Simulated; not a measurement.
## TiTe2: the effect of functional

The system is TiTe2.

```xyz
3
Lattice="3.8511 0.0000 0.0000 -1.9255 3.3351 0.0000 0.0000 0.0000 6.6254" Properties=species:S:1:pos:R:3 pbc="T T T"
Te    0.0000    2.2234    4.8843
Te    1.9255    1.1117    1.7412
Ti    0.0000    0.0000    0.0000
```

The cell isn't the ideal one: volume scaled by 1.06.

Alike in all runs:

| Quantity | Value |
| --- | --- |
| Program | unnamed code |
| Task | single point |
| Potentials or basis | all-electron LAPW, scalar-relativistic |
| Cutoff | 211 eV (chosen from the basis error) |
| Basis error allowed | 0.002 eV/atom |
| k mesh | 8 × 8 × 4 |
| Occupations | fermi-dirac, width 0.05 eV |
| Spin | no spin polarisation |

Q: One run gave: pressure -7.0 GPa; largest force 0.74 eV/Å. Which functional did it use?
A. PBEsol
B. LDA
C. r2SCAN

A: B.

```tsv
functional	pressure (GPa)	largest force (eV/Å)
LDA	-7.0	0.74
PBEsol	-5.3	0.58
r2SCAN	-2.7	0.68
```

Caveats: this functional lacks dispersion, which binds the layers, so the pressure and a relaxed spacing across them are unreliable (some runs).

Wall time of the runs with 3 atoms in the input: LDA single point, 6.6 s on 2 threads of Arm Neoverse V2; r2SCAN single point, 8.5 s on 2 threads of Arm Neoverse V2; PBEsol single point, 9.8 s on 2 threads of Arm Neoverse V1. Each time covers all that its run computed. The hosts were shared with other jobs. The program was a development build.
